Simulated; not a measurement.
Crystal: Nb2O5.

```xyz
7
Lattice="3.0911 -2.6263 0.0000 3.0911 2.6263 0.0000 -2.8002 0.0000 5.1307" Properties=species:S:1:pos:R:3 pbc="T T T"
Nb    0.3465    0.2069    1.5139
Nb    3.0355    0.2069    3.6169
O     2.5758    1.1251    1.8149
O     4.9876    0.3203    0.1850
O    -1.6056    0.3203    4.9458
O     0.8062    1.1251    3.3158
O     1.6910   -1.1406    2.5654
```

The cell comes from a database or a generator and needn't be the stable form of this composition.

Base run:

- Program: an electronic-structure code
- Functional: HSE06
- Potentials or basis: built-in PAW
- Cutoff: 420 eV
- Density cutoff: 1680 eV
- k mesh: 6 × 6 × 4
- Occupations: fixed
- Spin: no spin polarisation

Its results: band gap on the k mesh 3.17 eV, indirect (least direct gap 3.72 eV); largest force 1.455 eV/Å.

The run is repeated on the same cell with these changes: functional from HSE06 to PBE0; level from hse06 to pbe0. What comes out?

Band gap on the k mesh 3.91 eV, indirect (least direct gap 4.48 eV); largest force 1.455 eV/Å.

Caveats: the PAW data sets come from PBE, with cores solved anew for the run's functional, which leaves a small shift of forces and pressure; forces of over 1 eV/Å show positions far from the minimum, so gaps and moduli don't describe the material at rest.

Not every run made on this cell is shown here.

Wall times with 7 atoms in the input: PBE0 band structure, 59 s; HSE06 band structure, 70 s. They ran on one NVIDIA H100 GPU, with 2 threads of AMD EPYC 7R13 (Zen 3). Each time covers all that its run computed. The hosts were shared with other jobs. The program was a development build.
